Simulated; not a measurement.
Runs of the program on SnAs. It takes space group Fm-3m (No. 225, cubic). Conventional cell: a = 5.681 Å, b = 5.681 Å, c = 5.681 Å, α = 90.00°, β = 90.00°, γ = 90.00°. Sn (site symmetry m-3m) has 6 As at 2.84 Å as nearest neighbours. As (site symmetry m-3m) is surrounded by 6 Sn at 2.84 Å.

```tsv
task	level	k mesh	cutoff (eV)	smearing	basis error allowed	mesh quality	gap on the mesh (eV)	pressure (GPa)
band structure	RPBE	8 × 8 × 8	227	fermi-dirac 0.05 eV	0.001 eV/atom	not flagged	-	(a)
single point	PBE	5 × 5 × 5	191	fermi-dirac 0.06 eV	0.004 eV/atom	coarse	none	4.4
single point	PBE	8 × 8 × 8	228	gaussian 0.028 eV	0.001 eV/atom	not flagged	none	4.9
band structure	BLYP	8 × 8 × 8	228	fermi-dirac 0.05 eV	0.001 eV/atom	not flagged	-	10.2
single point	PBE	8 × 8 × 8	228	gaussian 0.05 eV	0.001 eV/atom	not flagged	none	4.9
single point	PBE	8 × 8 × 8	228	gaussian 0.025 eV	0.001 eV/atom	not flagged	none	4.9
```

Alike in all rows: potentials or basis all-electron LAPW, scalar-relativistic; no spin polarisation; cell as given.

Fill in the values left out.

(a) 6.6.

Caveats: some runs use coarse meshes; spin-orbit coupling is left out, which moves the levels of the heavy elements (some runs); the k mesh is thin for a metal, which can move the energy by tens of meV per atom (some runs).

A k mesh can miss the band edges, and the runs leave out spin-orbit coupling on As, Sn.

A gap of «none» marks a metal or a gap under the smearing width.

Wall-clock times with 2 atoms in the input: PBE single point (4 runs), 2.6 to 8 s each; RPBE band structure, 14 s; BLYP band structure, 14 s. They ran on one thread of Arm Neoverse V1. Launch command: `dft run input.yaml --threads 1 --pin off --max-ram 3072MiB --backend cpu --events-out ev --progress --plain --runs-dir out`. Each time covers all that its run computed. The hosts were shared, so the times are rough. The program was a development build.
